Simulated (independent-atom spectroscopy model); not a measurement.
TaTiC₂: ion backscattering

Material: TaTiC₂, density 9.834 g/cm³ (from a DFT-relaxed cell). Simulated ion backscattering from a thin film (Rutherford cross sections with L'Ecuyer screening, mean atomic weights, no energy loss or resonances); ideal resolution, and atoms about as light as the ion give no peak.

Conditions: 2.3 MeV ⁴He ions, scattering angle 170°.

```
energy (keV)  assignment  relative intensity  kinematic factor  cross section (b/sr)
         581           C                 1.1            0.2526                0.0284
        1649          Ti                 9.1            0.7170                 0.474
        2107          Ta               100.0            0.9159                  5.23
```
